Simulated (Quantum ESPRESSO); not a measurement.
BiBrO:

```
CELL_PARAMETERS angstrom
3.91600 0.00000 0.00000
0.00000 3.91600 0.00000
0.00000 0.00000 8.07700
ATOMIC_POSITIONS crystal
Bi 0.50000 0.00000 0.84600
Bi 0.00000 0.50000 0.15400
Br 0.50000 0.00000 0.34700
Br 0.00000 0.50000 0.65300
O 0.50000 0.50000 0.00000
O 0.00000 0.00000 0.00000
```

Base run:

```yaml
Program: Quantum ESPRESSO 7.5
Functional: LDA
Potentials_or_basis: PseudoDojo 0.4.1 SR LDA standard
Cutoff: 1143 eV
Density_cutoff: 4572 eV
k_mesh: 7 × 7 × 4
Occupations: fermi-dirac, width 0.05 eV
Spin: no spin polarisation
```

Its results: band gap on the k mesh 2.05 eV, indirect (least direct gap 2.22 eV); pressure -2.3 GPa; largest force 0.186 eV/Å.

Q: The run is repeated on the same cell with these changes: functional from LDA to PBEsol; potentials or basis from PseudoDojo 0.4.1 SR LDA standard to PseudoDojo 0.4.1 SR PBEsol standard. What comes out?

A: Band gap on the k mesh 2.08 eV, indirect (least direct gap 2.27 eV); pressure 0.4 GPa; largest force 0.248 eV/Å.

Caveats: spin-orbit coupling is left out, which as a rule narrows the gap of such compounds by several tenths of an eV; some levels on the path didn't converge (some runs).

Not every run made on this cell is shown here.

Wall times with 6 atoms in the input: LDA band structure, 6 min; PBEsol band structure, 6.1 min. They ran on 2 MPI ranks of Arm Neoverse V1. The times give a sense of scale, and aren't a controlled comparison. The hosts were shared, so the times are rough.
